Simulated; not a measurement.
Input for the program (plane-wave DFT), CuPd:

```yaml
crystal:
  lattice:
    - [3.1213960533, 0.0, 0.0]
    - [0.0, 3.1213960533, 0.0]
    - [0.0, 0.0, 3.1213960533]
  atoms:
    - { symbol: Cu, position: [0.0, 0.0, 0.0] }
    - { symbol: Pd, position: [0.5, 0.5, 0.5] }
basis:
  precision: f64
kpoints:
  mp_grid: { grid: [4, 4, 4], shift: [0.25, 0.25, 0.25] }
hamiltonian:
  xc: pbe
  hubbard:
    sites: [{ species: Cu, l: d, u_eff: 3.2 }]
    projectors: ortho-atomic
scf:
  occupations: { method: methfessel_paxton, width: "0.005 Ry" }
output:
  forces: true
  stress: true
  eigenvalues: true
```

Command:

```bash
dft run input.yaml --threads 1 --pin off --max-ram 1331MiB --backend cpu --events-out ev --progress --plain --runs-dir out
```

From the log (HF is the Harris–Foulkes energy, dr2 the density residual in eV):

```text
Warning: crystal.symmetry: narrowed to the stabiliser of the k-point mesh — unitary ops 48 → 12; excluded 36 operations that carry the 4×4×4 mesh (shift [0.25, 0.25, 0.25]) neither onto itself nor onto its reverse (the run samples exactly the mesh kpoints.mp_grid names, as under crystal.symmetry.detect: false, and its converged state has the mesh's symmetry, not the crystal's …
Pseudopotential: Cu, paw, valence charge 19, recommended cutoff 420 eV (normal)
Pseudopotential: Pd, paw, valence charge 18, recommended cutoff 420 eV (normal)
Crystal: 2 atoms, lattice volume = 30.412 Å³
Basis set: ecut = 420 eV, 619 PW (Γ), exchange–correlation on 48×48×48 points (8 copies of the dense FFT grid, shifted against one another)
Bands: 23, of which v1, the nominal top of the filled ones, is band 19 counted from 1 (18 counted from 0)
Symmetry: 12 space group operations
k-points: 20 of 64
Initial density: superposition of atomic densities
SCF iter   1: HF=-13601.250380 eV  Δρ=2.16e-1  dr2=1.99e1
SCF iter   2: HF=-13598.063622 eV  S|Δr|=    0.00e0  Δρ=9.33e-2  dr2=1.36e0
SCF iter   3: HF=-13598.085300 eV  S|Δr|=    0.00e0  Δρ=6.44e-2  dr2=7.83e-1
SCF iter   4: HF=-13597.870601 eV  S|Δr|=    0.00e0  Δρ=1.46e-2  dr2=2.51e-2
   ...
SCF iter   7: HF=-13597.887541 eV  S|Δr|=    0.00e0  Δρ=4.63e-4  dr2=4.97e-5
SCF iter   8: HF=-13597.887532 eV  S|Δr|=    0.00e0  Δρ=3.87e-5  dr2=3.05e-7
SCF iter   9: F=-13597.887532 eV  HF=-13597.887532 eV  S|Δr|=    0.00e0  Δρ=4.79e-6  dr2=5.21e-9
SCF 1 converged in 9 iterations: F = -13597.887532 eV  dr2 = 5.21e-9
SCF converged after 9 iterations
Stability not checked: this state was not tested for a lower state beside it, because cold or Methfessel-Paxton smearing, or corrected tetrahedra, fill the levels in a way that the test cannot read (fill_not_monotonic; see scf.lower_state_search)
Free energy (F): -13597.887532 eV
E sigma→0 (E₀):  -13597.887552 eV
Entropy (-TS):   0.000077 eV (0.039 meV/atom)
Fermi energy:    14.851887 eV
Step filling:    the computed levels leave a gap of 0.3193 eV = 4.7 smearing widths at the electron count; against every level under it full and every level over it empty, smearing changes F+E_penalty+E_count by +6.31e-3 meV and its σ→0 estimate by -0.013 meV
--- Forces (eV/Å), atoms counted from 1 ---
  atom   1  Cu    -0.00000000    -0.00000000    -0.00000000
  atom   2  Pd     0.00000000    -0.00000000    -0.00000000
--- Stress (GPa, compression-positive) ---
      -11.032174       0.056381       0.056381
        0.056381     -11.032174       0.056381
        0.056381       0.056381     -11.032174
  P = ⅓ Tr σ = -11.0322 GPa (-110.322 kbar)
```

These settings were drawn at random to show what each does; none of the numbers is a converged property of the crystal. Under a U the state reached may not be the lowest.

Wall-clock times with 2 atoms in the input: PBE single point, 2.1 s; PBE+U single point, 4 s. They ran on one thread (processor not recorded). The times give a sense of scale, and aren't a controlled comparison. The program was a development build.
